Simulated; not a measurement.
TiPbO3, DFT, PBEsol, all-electron LAPW, scalar-relativistic, run on 2 threads of Intel(R) Xeon(R) Platinum 8488C (Sapphire Rapids) on a shared host.

The cell is a measured one (Crystallography Open Database entry 2107521); the temperature and pressure of the measurement aren't taken into account, and nothing was relaxed. The listed cell was then made from it by scaling, straining or moving an atom.

Command: `dft run input.yaml --threads 2 --pin off --max-ram 8192MiB --backend cpu --events-out ev --progress --plain --runs-dir out`

```yaml
crystal:
  lattice:
    - [3.8992, 0.019496, 0.019496]
    - [0.019496, 3.8992, 0.019496]
    - [0.0207495, 0.0207495, 4.1499]
  atoms:
    - { symbol: Ti, position: [0.5, 0.5, 0.5382] }
    - { symbol: Pb, position: [0.0, 0.0, 0.0] }
    - { symbol: O, position: [0.5, 0.5, 0.113] }
    - { symbol: O, position: [0.5, 0.0, 0.615] }
    - { symbol: O, position: [0.0, 0.5, 0.615] }
kpoints:
  mp_grid: { grid: [9, 9, 8] }
  band_path:
    path:
      - [0.0, 0.0, 0.0]
      - [0.4950862661, -0.4950862661, 0.0]
      - [-0.4950862661, -0.5049137339, 0.0]
      - [-0.5, -0.5, 0.0]
      - [0.0, 0.0, 0.0]
      - [-0.5, -0.5, -0.5]
      - [-0.4904693761, -0.5095306239, -0.5]
      - [0.4904693761, -0.4904693761, -0.5]
      - [0.0, 0.0, -0.5]
    npoints: 5
scf:
  occupations: { method: fermi_dirac, width: 0.03 }
hamiltonian:
  xc: pbesol
  pseudopotentials: { kind: all_electron, lapw: { basis_error: 0.0005 } }
output:
  forces: true
  stress: true
  eigenvalues: true
```

(1) How large is the problem that the program sets up?

(2) About how long does it take, and how much memory does it use?

Results:

(1) 185 irreducible k-points, 1801 plane waves at Γ, 58 bands.

(2) 7.2 min of wall time for 13 SCF iterations, with a peak of 2.2 GiB. Times on shared machines scatter by tens of per cent.
